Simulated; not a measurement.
MnSb:

```xyz
4
Lattice="4.1500 0.0000 0.0000 -2.0750 3.5940 0.0000 0.0000 0.0000 5.7800" Properties=species:S:1:pos:R:3 pbc="T T T"
Sb    2.0750    1.1980    4.3350
Sb    0.0000    2.3960    1.4450
Mn    0.0000    0.0000    2.8900
Mn    0.0000    0.0000    0.0000
```

| Quantity | Value |
| --- | --- |
| Program | unnamed code |
| Task | relaxation of cell and atoms |
| Functional | RPBE |
| Dispersion | D3(BJ) |
| Potentials or basis | built-in PAW |
| Cutoff | 420 eV (not typed: the program's choice for these potentials) |
| k mesh | 7 × 7 × 5 |
| Occupations | fermi-dirac, width 0.05 eV |
| Spin | collinear spin, ferromagnetic start |
| Starting moments | [0.0, 0.0, 4.0, 4.0] μB |

At the start: volume 21.55 Å³/atom.

Task: How do energy, volume and symmetry change on relaxing?

Result: It ends after 7 steps and the volume is 15.66 Å³/atom (-27.4 %); space group P6_3/mmc (No. 194, to 0.05 Å); moment 3.95 μB per cell.

Step by step:
```csv
step,energy change (eV),largest force (eV/Å),volume (Å³)
1,0.0000,0.0000,86.21
2,-1.1885,0.0000,74.99
3,-1.8388,0.0000,65.24
4,-1.8759,0.0000,62.45
5,-1.8781,0.0000,62.67
6,-1.8782,0.0000,62.62
7,-1.8684,0.0000,62.62
```

Final structure:
```
Sb Mn
1.0
     3.76681    0.00000    0.00000
    -1.88340    3.26215    0.00000
     0.00000    0.00000    5.09623
Sb Mn
2 2
Direct
  0.66667 0.33333 0.75000
  0.33333 0.66667 0.25000
  0.00000 0.00000 0.50000
  0.00000 0.00000 0.00000
```

Caveat: the volume moved by over 15 %; the plane-wave basis is chosen anew once the cell has moved, so the energies of steps on either side of that aren't comparable; the volume moved by -27 % from the deposited cell, more than functionals usually miss; only a ferromagnetic start was run, and an antiferromagnetic order may lie lower in energy; the PAW data sets come from PBE, with cores solved anew for the run's functional, which leaves a small shift of forces and pressure.

Cost: the RPBE+D3(BJ) cell relaxation behind this (4 atoms in its input) took 30 s (wall time) on 2 threads of Intel Xeon 6975P-C (Granite Rapids), with a peak memory of 0.53 GiB. Command: `dft run input.yaml --threads 2 --pin off --max-ram 5632MiB --backend cpu --events-out ev --progress --plain --runs-dir out`. The host was shared, so the time is rough. The program was a development build.
